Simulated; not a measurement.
AgI, DFT, PBE, all-electron PAW with datasets made for the crystal, scalar-relativistic, run on 1 thread of Arm Neoverse V2 on a shared host.

The cell is COD entry 1509387, as deposited and not checked against the literature; nothing was relaxed. The listed cell was then made from it by scaling, straining or moving an atom.

Command: `dft run input.yaml --threads 1 --pin off --max-ram 4096MiB --backend cpu --events-out ev --progress --plain --runs-dir out`

```yaml
crystal:
  lattice:
    - [4.5181005202, 0.0, 0.0]
    - [0.0, 4.5181005202, 0.0]
    - [0.0, 0.0, 5.9189089784]
  atoms:
    - { symbol: Ag, position: [0.0, 0.0, 0.0] }
    - { symbol: Ag, position: [0.5, 0.5, 0.0] }
    - { symbol: I, position: [0.5, 0.0, 0.3] }
    - { symbol: I, position: [0.0, 0.5, 0.7] }
kpoints:
  mp_grid: { grid: [5, 5, 4] }
scf:
  occupations: { method: fermi_dirac, width: 0.01 }
hamiltonian:
  xc: pbe
  pseudopotentials: { kind: all_electron, datasets: crystal }
output:
  forces: true
  stress: true
  eigenvalues: true
  efg: { contact_densities: true }
```

(1) How large is the problem that the program sets up?

(2) About how long does it take, and how much memory does it use?

(3) And the same cell and mesh by PAW with the default files, asked for forces, stress, eigenvalues, efg, write_density, write_potential, elf, on the same hardware?

Answers

(1) 18 irreducible k-points, 1027 plane waves at Γ, 22 bands.

(2) 8.4 s of wall time for 10 SCF iterations, with a peak of 0.53 GiB. Times on shared machines scatter by tens of per cent.

(3) 7.9 s, peak memory 0.46 GiB.
